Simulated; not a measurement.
## SrPb under changes of volume

One of the cells (35.656 Å³/atom); the others are scaled copies at fixed shape and fractional positions:

```
Pb Sr
1.0
     2.50900   -6.11500    0.00000
     2.50900    6.11500    0.00000
     0.00000    0.00000    4.64800
Pb Sr
2 2
Direct
  0.42200 0.57800 0.25000
  0.57800 0.42200 0.75000
  0.13200 0.86800 0.25000
  0.86800 0.13200 0.75000
```

```yaml
Program: an electronic-structure code
Functional: PBEsol
Potentials_or_basis: built-in PAW
Cutoff: "420 eV (not typed: the program's choice for these potentials)"
k_mesh: 6 × 6 × 6
Occupations: fermi-dirac, width 0.05 eV
Spin: no spin polarisation
```

```csv
volume (Å³/atom),energy over the lowest point (meV/atom),pressure (GPa),largest force (eV/Å)
33.517,19.06,2.7,0.866
34.230,9.06,1.8,0.775
34.943,2.84,1.0,0.691
35.656,0.00,0.3,0.613
36.369,0.19,-0.3,0.541
37.082,?,?,?
37.795,8.42,-1.4,0.410
```

**Question.** What does the run at 37.082 Å³/atom give?

**Answer.** Energy over the lowest point 3.09 meV/atom; pressure -0.9 GPa; largest force 0.474 eV/Å.

Worked out: A Birch-Murnaghan fit of order 3 (a polynomial in V^(-2/3)) to the other rows has its minimum at 35.96 Å³/atom with B0 = V·E''(V) = 33 GPa and B' = 4.6 at fixed shape and positions, which overstates the stiffness. It gives 3.09 meV/atom at 37.082 Å³/atom, against the run's 3.09, and -dE/dV = -0.9 GPa, against -0.9.

Energies are extrapolated to zero smearing.

Caveats: the PAW data sets come from PBE, with cores solved anew for the run's functional, which leaves a small shift of forces and pressure.

Time and hardware: 7 timed runs behind this (PBEsol single point; inputs of 4 atoms) took 7.8 to 11 s of wall time each (median 9.6 s), on one thread of Intel Xeon at 2.3 GHz. Launch command: `dft run input.yaml --threads 1 --pin off --max-ram 3584MiB --backend cpu --events-out ev --progress --plain --runs-dir out`. The hosts were shared, so the times are rough. The program was a development build.
